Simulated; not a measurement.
# Nb2CS2: energy against total moment, part 2 of 2

Aim: map the free energy of Nb2CS2 against its total moment. A free run comes first, then runs with N↑ − N↓ held fixed. System: Nb2CS2, the deposited crystal structure (space group P-3m1); the cell holds 5 atoms. Source: COD entry 1532142.

DFT PBE+U, PAW, plane waves, scalar-relativistic; U − J = 3.1 eV on Nb d. Earlier steps stand in the parts before.

### Step 5. Total moment fixed at 0.6 μB

Contents of input.yaml:

```yaml
crystal:
  lattice:
    - [3.26900128, 0.0, 0.0]
    - [-1.63450064, 2.83103815, 0.0]
    - [0.0, 0.0, 8.547]
  atoms:
    - { symbol: Nb, position: [0.33333333, 0.66666667, 0.141], spin: 0.3 }
    - { symbol: Nb, position: [0.66666667, 0.33333333, 0.859], spin: 0.3 }
    - { symbol: S, position: [0.33333333, 0.66666667, 0.667] }
    - { symbol: S, position: [0.66666667, 0.33333333, 0.333] }
    - { symbol: C, position: [0.0, 0.0, 0.0] }
magnetization:
  spin_polarized: true
  initial_magnetization: 0.6
  spin_locking: { lock_magnetization: hard }
hamiltonian:
  xc: pbe
  pseudopotentials: { kind: paw }
  hubbard: { sites: [{ species: Nb, l: d, u_eff: 3.1 }] }
basis:
  ecutwfc: 420
kpoints:
  mp_grid: { grid: [8, 8, 3] }
scf:
  occupations: { method: fermi_dirac, width: 0.05 }
  lower_state_search: "off"
  max_iter: 150
output:
  forces: true
  stress: true
```

Started as:

```console
> dft run input.yaml --threads 2 --pin off --max-ram 5120MiB --backend cpu --events-out ev --progress --plain --runs-dir out
```

The program printed, cut to the lines that bear on the results:

```text
[... 29 lines as in an earlier run ...]
Starting moments: Σ|m| = 0.6 μB on 2 of 5 sites
[... 2 lines as in an earlier run ...]
SCF iter   1: F=—  HF=-11167.362442 eV  |F-HF|=—  |Δ(HF+E_count)|=         —  Δρ=7.05e-2 (↑7.05e-2 ↓7.04e-2)  dr2=8.96e1  dr2_m=2.76e-2  M=0.600 μB ∫|m|=0.600 μB  β_m=0.30  ethr=3.10e-3  ⟨swp⟩=7.2  Hψ=6774  notcnv=0
[...]
[... 1 line as in an earlier run ...]
[...]
  atom   2  Nb     0.00000000    -0.00000000     0.14605642
  atom   3  S      0.00000000     0.00000000     0.16528096
  atom   4  S     -0.00000000    -0.00000000    -0.16528096
  atom   5  C      0.00000000     0.00000000     0.00000000
[...]
--- Stress (GPa, compression-positive) ---
        3.256588       0.000000      -0.000000
        0.000000       3.256588       0.000000
       -0.000000       0.000000       1.279024
  P = ⅓ Tr σ = 2.5974 GPa (25.974 kbar)
Occupation matrices written to <dir>
```

Run time: 4.3 s. Hardware: 2 threads of Arm Neoverse V2, shared host; peak memory 0.45 GiB.

Moments: Nb1 0.13, Nb2 0.13 μB; total 0.60 μB per cell; the free energy is 88 meV per cell above that of step 2.

### Step 6. Total moment fixed at 0.9 μB

input.yaml: that of step 5 with these lines changed.

```diff
@@ -6,4 +6,4 @@
   atoms:
-    - { symbol: Nb, position: [0.33333333, 0.66666667, 0.141], spin: 0.3 }
-    - { symbol: Nb, position: [0.66666667, 0.33333333, 0.859], spin: 0.3 }
+    - { symbol: Nb, position: [0.33333333, 0.66666667, 0.141], spin: 0.45 }
+    - { symbol: Nb, position: [0.66666667, 0.33333333, 0.859], spin: 0.45 }
     - { symbol: S, position: [0.33333333, 0.66666667, 0.667] }
@@ -13,3 +13,3 @@
   spin_polarized: true
-  initial_magnetization: 0.6
+  initial_magnetization: 0.9
   spin_locking: { lock_magnetization: hard }
```

Started as:

```console
> dft run input.yaml --threads 2 --pin off --max-ram 5120MiB --backend cpu --events-out ev --progress --plain --runs-dir out
```

The program printed, cut to the lines that bear on the results:

```text
[... 29 lines as in an earlier run ...]
Starting moments: Σ|m| = 0.9 μB on 2 of 5 sites
[... 2 lines as in an earlier run ...]
SCF iter   1: F=—  HF=-11167.260027 eV  |F-HF|=—  |Δ(HF+E_count)|=         —  Δρ=7.10e-2 (↑7.10e-2 ↓7.09e-2)  dr2=9.05e1  dr2_m=6.05e-2  M=0.900 μB ∫|m|=0.900 μB  β_m=0.30  ethr=3.10e-3  ⟨swp⟩=7.2  Hψ=6764  notcnv=0
[...]
[... 1 line as in an earlier run ...]
[...]
  atom   2  Nb     0.00000000    -0.00000000     0.07644547
  atom   3  S      0.00000000     0.00000000     0.15806371
  atom   4  S     -0.00000000    -0.00000000    -0.15806371
  atom   5  C     -0.00000000    -0.00000000     0.00000000
[...]
--- Stress (GPa, compression-positive) ---
        3.808256       0.000000      -0.000000
        0.000000       3.808256      -0.000000
       -0.000000       0.000000       1.649079
  P = ⅓ Tr σ = 3.0885 GPa (30.885 kbar)
Occupation matrices written to <dir>
```

Wall time 4.6 s (2 threads of Arm Neoverse V2, shared host); peak memory 0.45 GiB.

Site moments Nb1 0.21, Nb2 0.21 μB, total 0.90 μB; the free energy is 184 meV per cell above that of step 2.

### Step 7. Total moment fixed at 1.2 μB

input.yaml: that of step 6 with these lines changed.

```diff
@@ -6,4 +6,4 @@
   atoms:
-    - { symbol: Nb, position: [0.33333333, 0.66666667, 0.141], spin: 0.45 }
-    - { symbol: Nb, position: [0.66666667, 0.33333333, 0.859], spin: 0.45 }
+    - { symbol: Nb, position: [0.33333333, 0.66666667, 0.141], spin: 0.6 }
+    - { symbol: Nb, position: [0.66666667, 0.33333333, 0.859], spin: 0.6 }
     - { symbol: S, position: [0.33333333, 0.66666667, 0.667] }
@@ -13,3 +13,3 @@
   spin_polarized: true
-  initial_magnetization: 0.9
+  initial_magnetization: 1.2
   spin_locking: { lock_magnetization: hard }
```

Started as:

```console
> dft run input.yaml --threads 2 --pin off --max-ram 5120MiB --backend cpu --events-out ev --progress --plain --runs-dir out
```

The program printed, cut to the lines that bear on the results:

```text
[... 29 lines as in an earlier run ...]
Starting moments: Σ|m| = 1.2 μB on 2 of 5 sites
[... 2 lines as in an earlier run ...]
SCF iter   1: F=—  HF=-11167.133242 eV  |F-HF|=—  |Δ(HF+E_count)|=         —  Δρ=7.17e-2 (↑7.16e-2 ↓7.17e-2)  dr2=9.17e1  dr2_m=1.06e-1  M=1.200 μB ∫|m|=1.200 μB  β_m=0.30  ethr=3.10e-3  ⟨swp⟩=7.2  Hψ=6764  notcnv=0
[...]
[... 1 line as in an earlier run ...]
[...]
  atom   2  Nb     0.00000000    -0.00000000    -0.04206814
  atom   3  S      0.00000000     0.00000000     0.19338484
  atom   4  S     -0.00000000    -0.00000000    -0.19338484
  atom   5  C      0.00000000     0.00000000     0.00000000
[...]
--- Stress (GPa, compression-positive) ---
        4.709167       0.000000      -0.000000
        0.000000       4.709167       0.000000
       -0.000000       0.000000       1.873298
  P = ⅓ Tr σ = 3.7639 GPa (37.639 kbar)
Occupation matrices written to <dir>
```

Run time: 4.6 s. Hardware: 2 threads of Arm Neoverse V2, shared host; peak memory 0.45 GiB.

Site moments Nb1 0.28, Nb2 0.28 μB, total 1.20 μB; the free energy is 308 meV per cell above that of step 2.

### Step 8. Total moment fixed at 0.15 μB

input.yaml: that of step 7 with these lines changed.

```diff
@@ -6,4 +6,4 @@
   atoms:
-    - { symbol: Nb, position: [0.33333333, 0.66666667, 0.141], spin: 0.6 }
-    - { symbol: Nb, position: [0.66666667, 0.33333333, 0.859], spin: 0.6 }
+    - { symbol: Nb, position: [0.33333333, 0.66666667, 0.141], spin: 0.075 }
+    - { symbol: Nb, position: [0.66666667, 0.33333333, 0.859], spin: 0.075 }
     - { symbol: S, position: [0.33333333, 0.66666667, 0.667] }
@@ -13,3 +13,3 @@
   spin_polarized: true
-  initial_magnetization: 1.2
+  initial_magnetization: 0.15
   spin_locking: { lock_magnetization: hard }
```

Started as:

```console
> dft run input.yaml --threads 2 --pin off --max-ram 5120MiB --backend cpu --events-out ev --progress --plain --runs-dir out
```

The program printed, cut to the lines that bear on the results:

```text
[... 29 lines as in an earlier run ...]
Starting moments: Σ|m| = 0.15 μB on 2 of 5 sites
[... 2 lines as in an earlier run ...]
SCF iter   1: F=—  HF=-11167.442720 eV  |F-HF|=—  |Δ(HF+E_count)|=         —  Δρ=7.01e-2 (↑7.01e-2 ↓7.01e-2)  dr2=8.93e1  dr2_m=1.61e-3  M=0.150 μB ∫|m|=0.150 μB  β_m=0.30  ethr=3.10e-3  ⟨swp⟩=7.2  Hψ=6786  notcnv=0
[...]
[... 1 line as in an earlier run ...]
[...]
  atom   2  Nb    -0.00000000    -0.00000000     0.13188496
  atom   3  S      0.00000000     0.00000000     0.17835071
  atom   4  S     -0.00000000    -0.00000000    -0.17835071
  atom   5  C      0.00000000    -0.00000000     0.00000000
[...]
--- Stress (GPa, compression-positive) ---
        2.821596       0.000000      -0.000000
        0.000000       2.821596       0.000000
       -0.000000       0.000000       0.963759
  P = ⅓ Tr σ = 2.2023 GPa (22.023 kbar)
Occupation matrices written to <dir>
```

It took 3.9 s on 2 threads of Arm Neoverse V2, shared host; peak memory 0.45 GiB.

Moments: Nb1 0.03, Nb2 0.03 μB; total 0.15 μB per cell; the free energy is 4 meV per cell above that of step 2.

### Step 9. Total moment fixed at 0.45 μB

input.yaml: that of step 8 with these lines changed.

```diff
@@ -6,4 +6,4 @@
   atoms:
-    - { symbol: Nb, position: [0.33333333, 0.66666667, 0.141], spin: 0.075 }
-    - { symbol: Nb, position: [0.66666667, 0.33333333, 0.859], spin: 0.075 }
+    - { symbol: Nb, position: [0.33333333, 0.66666667, 0.141], spin: 0.225 }
+    - { symbol: Nb, position: [0.66666667, 0.33333333, 0.859], spin: 0.225 }
     - { symbol: S, position: [0.33333333, 0.66666667, 0.667] }
@@ -13,3 +13,3 @@
   spin_polarized: true
-  initial_magnetization: 0.15
+  initial_magnetization: 0.45
   spin_locking: { lock_magnetization: hard }
```

Started as:

```console
> dft run input.yaml --threads 2 --pin off --max-ram 5120MiB --backend cpu --events-out ev --progress --plain --runs-dir out
```

The program printed, cut to the lines that bear on the results:

```text
[... 29 lines as in an earlier run ...]
Starting moments: Σ|m| = 0.45 μB on 2 of 5 sites
[... 2 lines as in an earlier run ...]
SCF iter   1: F=—  HF=-11167.400312 eV  |F-HF|=—  |Δ(HF+E_count)|=         —  Δρ=7.03e-2 (↑7.03e-2 ↓7.02e-2)  dr2=8.94e1  dr2_m=1.54e-2  M=0.450 μB ∫|m|=0.450 μB  β_m=0.30  ethr=3.10e-3  ⟨swp⟩=7.2  Hψ=6780  notcnv=0
[...]
[... 1 line as in an earlier run ...]
[...]
  atom   2  Nb     0.00000000    -0.00000000     0.14786248
  atom   3  S      0.00000000     0.00000000     0.16668276
  atom   4  S     -0.00000000    -0.00000000    -0.16668276
  atom   5  C      0.00000000    -0.00000000     0.00000000
[...]
--- Stress (GPa, compression-positive) ---
        2.980701       0.000000      -0.000000
        0.000000       2.980701       0.000000
       -0.000000       0.000000       1.220863
  P = ⅓ Tr σ = 2.3941 GPa (23.941 kbar)
Occupation matrices written to <dir>
```

It took 4.3 s on 2 threads of Arm Neoverse V2, shared host; peak memory 0.45 GiB.

Site moments Nb1 0.09, Nb2 0.09 μB, total 0.45 μB; the free energy is 50 meV per cell above that of step 2.

### Step 10. Total moment fixed at 0.75 μB

input.yaml: that of step 9 with these lines changed.

```diff
@@ -6,4 +6,4 @@
   atoms:
-    - { symbol: Nb, position: [0.33333333, 0.66666667, 0.141], spin: 0.225 }
-    - { symbol: Nb, position: [0.66666667, 0.33333333, 0.859], spin: 0.225 }
+    - { symbol: Nb, position: [0.33333333, 0.66666667, 0.141], spin: 0.375 }
+    - { symbol: Nb, position: [0.66666667, 0.33333333, 0.859], spin: 0.375 }
     - { symbol: S, position: [0.33333333, 0.66666667, 0.667] }
@@ -13,3 +13,3 @@
   spin_polarized: true
-  initial_magnetization: 0.45
+  initial_magnetization: 0.75
   spin_locking: { lock_magnetization: hard }
```

Started as:

```console
> dft run input.yaml --threads 2 --pin off --max-ram 5120MiB --backend cpu --events-out ev --progress --plain --runs-dir out
```

The program printed, cut to the lines that bear on the results:

```text
[... 29 lines as in an earlier run ...]
Starting moments: Σ|m| = 0.75 μB on 2 of 5 sites
[... 2 lines as in an earlier run ...]
SCF iter   1: F=—  HF=-11167.314701 eV  |F-HF|=—  |Δ(HF+E_count)|=         —  Δρ=7.07e-2 (↑7.07e-2 ↓7.06e-2)  dr2=9.00e1  dr2_m=4.26e-2  M=0.750 μB ∫|m|=0.750 μB  β_m=0.30  ethr=3.10e-3  ⟨swp⟩=7.2  Hψ=6766  notcnv=0
[...]
[... 1 line as in an earlier run ...]
[...]
  atom   2  Nb     0.00000000    -0.00000000     0.11651658
  atom   3  S      0.00000000     0.00000000     0.15988661
  atom   4  S     -0.00000000    -0.00000000    -0.15988661
  atom   5  C      0.00000000    -0.00000000     0.00000000
[...]
--- Stress (GPa, compression-positive) ---
        3.514687       0.000000      -0.000000
        0.000000       3.514687       0.000000
       -0.000000       0.000000       1.446530
  P = ⅓ Tr σ = 2.8253 GPa (28.253 kbar)
Occupation matrices written to <dir>
```

It took 4.4 s on 2 threads of Arm Neoverse V2, shared host; peak memory 0.45 GiB.

Moments: Nb1 0.17, Nb2 0.17 μB; total 0.75 μB per cell; the free energy is 134 meV per cell above that of step 2.

### Step 11. Total moment fixed at 1.05 μB

input.yaml: that of step 10 with these lines changed.

```diff
@@ -6,4 +6,4 @@
   atoms:
-    - { symbol: Nb, position: [0.33333333, 0.66666667, 0.141], spin: 0.375 }
-    - { symbol: Nb, position: [0.66666667, 0.33333333, 0.859], spin: 0.375 }
+    - { symbol: Nb, position: [0.33333333, 0.66666667, 0.141], spin: 0.525 }
+    - { symbol: Nb, position: [0.66666667, 0.33333333, 0.859], spin: 0.525 }
     - { symbol: S, position: [0.33333333, 0.66666667, 0.667] }
@@ -13,3 +13,3 @@
   spin_polarized: true
-  initial_magnetization: 0.75
+  initial_magnetization: 1.05
   spin_locking: { lock_magnetization: hard }
```

Started as:

```console
> dft run input.yaml --threads 2 --pin off --max-ram 5120MiB --backend cpu --events-out ev --progress --plain --runs-dir out
```

The program printed, cut to the lines that bear on the results:

```text
[... 29 lines as in an earlier run ...]
Starting moments: Σ|m| = 1.05 μB on 2 of 5 sites
[... 2 lines as in an earlier run ...]
SCF iter   1: F=—  HF=-11167.199561 eV  |F-HF|=—  |Δ(HF+E_count)|=         —  Δρ=7.13e-2 (↑7.13e-2 ↓7.13e-2)  dr2=9.11e1  dr2_m=8.15e-2  M=1.050 μB ∫|m|=1.050 μB  β_m=0.30  ethr=3.10e-3  ⟨swp⟩=7.2  Hψ=6757  notcnv=0
[...]
[... 1 line as in an earlier run ...]
[...]
  atom   2  Nb    -0.00000000    -0.00000000     0.02720910
  atom   3  S      0.00000000     0.00000000     0.16817926
  atom   4  S     -0.00000000    -0.00000000    -0.16817926
  atom   5  C     -0.00000000     0.00000000     0.00000000
[...]
--- Stress (GPa, compression-positive) ---
        4.188316       0.000000      -0.000000
        0.000000       4.188316       0.000000
       -0.000000       0.000000       1.804848
  P = ⅓ Tr σ = 3.3938 GPa (33.938 kbar)
Occupation matrices written to <dir>
```

Run time: 4.7 s. Hardware: 2 threads of Arm Neoverse V2, shared host; peak memory 0.45 GiB.

Moments: Nb1 0.24, Nb2 0.24 μB; total 1.05 μB per cell; the free energy is 241 meV per cell above that of step 2.

### Step 12. Parallel moments scaled by 0.1, free total moment

Contents of input.yaml:

```yaml
crystal:
  lattice:
    - [3.26900128, 0.0, 0.0]
    - [-1.63450064, 2.83103815, 0.0]
    - [0.0, 0.0, 8.547]
  atoms:
    - { symbol: Nb, position: [0.33333333, 0.66666667, 0.141], spin: 0.1 }
    - { symbol: Nb, position: [0.66666667, 0.33333333, 0.859], spin: 0.1 }
    - { symbol: S, position: [0.33333333, 0.66666667, 0.667] }
    - { symbol: S, position: [0.66666667, 0.33333333, 0.333] }
    - { symbol: C, position: [0.0, 0.0, 0.0] }
magnetization:
  spin_polarized: true
hamiltonian:
  xc: pbe
  pseudopotentials: { kind: paw }
  hubbard: { sites: [{ species: Nb, l: d, u_eff: 3.1 }] }
basis:
  ecutwfc: 420
kpoints:
  mp_grid: { grid: [8, 8, 3] }
scf:
  occupations: { method: fermi_dirac, width: 0.05 }
  lower_state_search: "off"
output:
  forces: true
  stress: true
  write_density: true
  write_potential: true
  elf: true
  volumetric_format: npy
```

Started as:

```console
> dft run input.yaml --threads 2 --pin off --max-ram 5120MiB --backend cpu --events-out ev --progress --plain --runs-dir out
```

The program printed, cut to the lines that bear on the results:

```text
[... 28 lines as in an earlier run ...]
Starting moments: Σ|m| = 0.2 μB on 2 of 5 sites
[... 2 lines as in an earlier run ...]
SCF iter   1: F=—  HF=-11167.444173 eV  |F-HF|=—  |Δ(HF+E_count)|=         —  Δρ=7.03e-2 (↑7.03e-2 ↓7.00e-2)  dr2=8.92e1  dr2_m=4.52e-3  M=0.049 μB ∫|m|=0.101 μB  β_m=0.30  ethr=3.10e-3  ⟨swp⟩=7.2  Hψ=6786  notcnv=0
[...]
[... 1 line as in an earlier run ...]
[...]
spin-set hold released at iteration 7 (site moments contracting): the magnetisation degrees of freedom join the quasi-Newton model from the next iteration; the mixer history was flushed
[...]
WARN: the starting moments were not kept: the SCF closed with an absolute magnetisation of 1.9e-5 μB, where they sum to 0.2 μB in size (2 sites). That is at most 0.1 of that sum. Measured as dr2_m measures the in/out step, that magnetisation stands 2.8e-11 eV from none, at or under the [...]
[... 17 lines left out: energy terms ...]
--- Forces (eV/Å), atoms counted from 1 ---
  atom   1  Nb     0.00000000     0.00000000    -0.14250563
  atom   2  Nb     0.00000000    -0.00000000     0.14250563
  atom   3  S      0.00000000     0.00000000     0.17431383
  atom   4  S     -0.00000000    -0.00000000    -0.17431383
  atom   5  C      0.00000000    -0.00000000     0.00000000
[...]
--- Stress (GPa, compression-positive) ---
        2.825407       0.000000      -0.000000
        0.000000       2.825407       0.000000
       -0.000000       0.000000       0.901345
  P = ⅓ Tr σ = 2.1841 GPa (21.841 kbar)
[... 5 lines left out: bands ...]
Occupation matrices written to <dir>
```

Run time: 6.3 s. Hardware: 2 threads of Arm Neoverse V2, shared host; peak memory 0.46 GiB.

Moments: Nb1 0.00, Nb2 0.00 μB; total 0.00 μB per cell; the free energy is that of step 2 within 0.5 meV.

### Step 13. All fixed-moment runs in order of M

| M (μB/cell) | above lowest (meV/cell) | moments of Nb1 Nb2 (μB) | pressure (GPa) |
| --- | --- | --- | --- |
| 0.00 | 0 | 0.00 0.00 | 2.2 |
| 0.15 | 4 | 0.03 0.03 | 2.2 |
| 0.30 | 20 | 0.06 0.06 | 2.3 |
| 0.45 | 50 | 0.09 0.09 | 2.4 |
| 0.60 | 88 | 0.13 0.13 | 2.6 |
| 0.75 | 134 | 0.17 0.17 | 2.8 |
| 0.90 | 184 | 0.21 0.21 | 3.1 |
| 1.05 | 241 | 0.24 0.24 | 3.4 |
| 1.20 | 308 | 0.28 0.28 | 3.8 |

The 11 runs of this session took 50 s in all, from 2.4 s to 6.5 s each.

M (μB), meV per cell and a bar:
```
     0.00          0 
     0.15          4 
     0.30         20 ##
     0.45         50 #####
     0.60         88 #########
     0.75        134 #############
     0.90        184 ##################
     1.05        241 #######################
     1.20        308 ##############################
```

### Step 14. Outcome

What follows sums up all 2 parts.

| quantity | value |
| --- | --- |
| lowest fixed-moment run | M = 0.00 μB, 0 meV above the lowest run |
| free runs end at | 0.00 μB (0 meV), 0.00 μB (0 meV) |
| cost of M = 0 (from this start) | 0 meV per cell |
| cost of the largest M | 308 meV per cell at 1.20 μB |

**Reading.** Among the fixed runs the energy is least at M = 0.00 μB. The free SCF ends at 0.00 μB, and no fixed run lies below it.
